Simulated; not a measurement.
TePb, DFT, r2SCAN, all-electron LAPW, scalar-relativistic, run on 1 thread of Arm Neoverse V1 on a shared host.

The cell is COD entry 9008696, as deposited and not checked against the literature; nothing was relaxed. The listed cell was then made from it by scaling, straining or moving an atom.

Command: `dft run input.yaml --threads 1 --pin off --max-ram 2048MiB --backend cpu --events-out ev --progress --plain --runs-dir out`

```yaml
crystal:
  lattice:
    - [0.0, 3.1833865456, 3.1833865456]
    - [3.1833865456, 0.0, 3.1833865456]
    - [3.1833865456, 3.1833865456, 0.0]
  atoms:
    - { symbol: Te, position: [0.5, 0.5, 0.5] }
    - { symbol: Pb, position: [0.0, 0.0, 0.0] }
kpoints:
  mp_grid: { grid: [10, 10, 10] }
scf:
  occupations: { method: fermi_dirac, width: 0.03 }
hamiltonian:
  xc: r2scan
  pseudopotentials: { kind: all_electron, lapw: { basis_error: 0.0005 } }
output:
  forces: true
  stress: true
  eigenvalues: true
```

Problem. How large is the problem that the program sets up?

Solution. 47 irreducible k-points, 411 plane waves at Γ, 36 bands.

Problem. Estimate the wall time and the peak memory.

Solution. 26 s of wall time for 8 SCF iterations, with a peak of 0.48 GiB. Times on shared machines scatter by tens of per cent.

Problem. And the same cell and mesh by frozen-core PAW, asked for forces, stress, eigenvalues, efg, on the same hardware?

Solution. 13 s, peak memory 0.61 GiB.
